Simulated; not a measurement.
Runs of the program on PdPt. The structure is trigonal, space group R-3m (No. 166). The conventional cell has a = 2.767 Å, b = 2.767 Å, c = 13.681 Å, α = 90.00°, β = 90.00°, γ = 120.00°. Pt (site symmetry -3m) is surrounded by 6 Pt at 2.77 Å and 6 Pd at 2.78 Å. Pd (site symmetry -3m) has 6 Pd at 2.77 Å and 6 Pt at 2.78 Å as nearest neighbours. The cell comes from a database or a generator and needn't be the stable form of this composition.

```csv
task,level,potentials or basis,cell,k mesh,cutoff (eV),points for each segment of the path,mesh quality,gap on the mesh (eV),pressure (GPa),relaxed volume (Å³/atom)
relaxation of cell and atoms,HSEsol,built-in PAW,relaxed,6 × 6 × 6,420,-,coarse,none,-,14.48
single point,B3LYP,built-in PAW,as given,6 × 6 × 6,420,-,coarse,none,-,-
band structure,PBEsol,built-in PAW,as given,11 × 11 × 11,420,14,not flagged,none,-5.8,-
relaxation of cell and atoms,HSE03,built-in PAW,relaxed,6 × 6 × 6,420,-,coarse,none,-,14.90
relaxation of cell and atoms,PBEsol+D3(BJ),built-in PAW,relaxed,11 × 11 × 11,420,-,not flagged,none,0.0,(a)
band structure,r2SCAN,built-in PAW,as given,8 × 8 × 8,500,14,not flagged,none,-0.4,-
band structure,HSE03,built-in PAW,as given,6 × 6 × 6,420,4,coarse,none,-,-
relaxation of cell and atoms,LDA,built-in PAW,relaxed,11 × 11 × 11,420,-,not flagged,none,0.0,(c)
band structure,PBEsol,JTH PAW,as given,11 × 11 × 11,1110,14,not flagged,none,-5.5,-
relaxation of cell and atoms,PBEsol0,built-in PAW,relaxed,6 × 6 × 6,420,-,coarse,none,-,14.44
single point,r2SCANh,built-in PAW,as given,6 × 6 × 6,500,-,coarse,none,-,-
relaxation of cell and atoms,PBEsol+D4,built-in PAW,relaxed,11 × 11 × 11,420,-,not flagged,none,0.0,(b)
```

Alike in all rows: no spin polarisation; smearing fermi-dirac 0.05 eV.

**Question.** Estimate the missing entries.

**Answer.** (a) 14.30; (b) 14.52; (c) 14.41.

Caveats: some runs use coarse meshes; the PAW data sets come from PBE, with cores solved anew for the run's functional, which leaves a small shift of forces and pressure (some runs); the plane-wave basis is chosen anew once the cell has moved, so the energies of steps on either side of that aren't comparable (some runs); pairwise dispersion overbinds metals, which lowers pressure and volume (some runs); the potentials were made for another functional, which shifts forces and pressure (some runs).

A k mesh can miss the band edges, and the runs leave out spin-orbit coupling on Pd, Pt.

A gap of «none» marks a metal or a gap under the smearing width.

Not every run made on this cell is shown here.

Time and hardware: 12 timed runs behind this (inputs of 2 atoms) took 4.6 s to 3.1 min of wall time each (median 26 s), on 2 threads of various AMD EPYC and Arm Neoverse processors, plus one NVIDIA H100 GPU for 4 of the runs. Among them: r2SCAN band structure, 6 s on 2 threads; LDA cell relaxation, 16 s on 2 threads; PBEsol+D4 cell relaxation, 20 s on 2 threads; B3LYP single point, 64 s on one NVIDIA H100 GPU, with 2 threads; HSE03 cell relaxation, 89 s on one NVIDIA H100 GPU, with 2 threads; HSEsol cell relaxation, 3.1 min on 2 threads. Launch command of the longest: `dft run input.yaml --threads 2 --pin off --max-ram 5632MiB --backend cpu --events-out ev --progress --plain --runs-dir out`. Each time covers all that its run computed. The hosts were shared, and the program was a development build.
